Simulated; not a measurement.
This input for Fe2B was spoiled on purpose:

```yaml
crystal:
  lattice:
    - [-2.5239908356, 2.5239908356, 2.1157797772]
    - [2.5239908356, -2.5239908356, 2.1157797772]
    - [2.5239908356, 2.5239908356, -2.1157797772]
  atoms:
    - { symbol: Fe, position: [0.6666406725125, 0.1666406725125, 0.833281345025], spin: 2.5, spin_axis: [0.0, 0.0, 1.0] }
    - { symbol: Fe, position: [0.1666406725125, 0.3333593274875, 0.5], spin: 2.5, spin_axis: [0.0, 0.0, 1.0] }
    - { symbol: Fe, position: [0.3333593274875, 0.8333593274875, 0.166718654975], spin: 2.5, spin_axis: [0.0, 0.0, 1.0] }
    - { symbol: Fe, position: [0.8333593274875, 0.6666406725125, 0.5], spin: 2.5, spin_axis: [0.0, 0.0, 1.0] }
    - { symbol: B, position: [0.25, 0.25, -3.231174267785e-27] }
    - { symbol: B, position: [0.75, 0.75, -3.231174267785e-27] }
basis:
  ecutwfc: 420
  ecutrho_ratio: 4
kpoints:
  mp_grid: { grid: [10, 10, 10] }
hamiltonian:
  xc: pbe
  hubbard: { sites: [{ species: Fe, l: f, u_eff: 30.0 }] }
scf:
  occupations: { method: gaussian, width: 0.05 }
  max_iter: 100
output:
  forces: true
  stress: true
magnetization:
  noncollinear: true
  spin_orbit: true
```

Launched as:
```sh
dft run input.yaml --threads 4 --pin off --max-ram 7168MiB --backend cpu --events-out ev --progress --plain --runs-dir out
```

Problem. What is wrong with it?

Solution. A U on a shell that isn't there. Against the sound input: hamiltonian.hubbard: {"sites": [{"species": "Fe", "l": "f", "u_eff": 30.0}]} (the cap on iterations is only a precaution).

What the program printed:

```
Error: inconsistent input (hamiltonian.hubbard.sites[].l, hamiltonian.hubbard.sites[].shell): the file of Fe doesn't list 4f, and it can't be added: PBE doesn't bind the shell 4f of the free atom, whose level lies at +1.09 eV. Type an atom or ion with it (hamiltonian.pseudopotentials.projection_atoms), take another file or name another shell
```

The input was refused before any iteration. Cost: 0.12 s on 4 threads of Arm Neoverse V2, on a shared host, peak memory 0.091 GiB. The run before the change (PBE with spin–orbit coupling, 420 eV, 10×10×10 mesh) gave:

```tsv
run	P (GPa)	gap on the mesh (eV)	cell moment (μB)	largest force component (eV/Å)
sound	0.0	metal	7.29	0.005
```

The two runs also differ in their start: the sound one had the moments 2.02, 2.02, 2.02, 2.02, 0.00, 0.00 μB typed, and went on from the state of an earlier run.

The chain of runs began from a cell as deposited in COD, expanded in volume.

Of that run: Only parallel moments were tried, so the real magnetic order may be another.
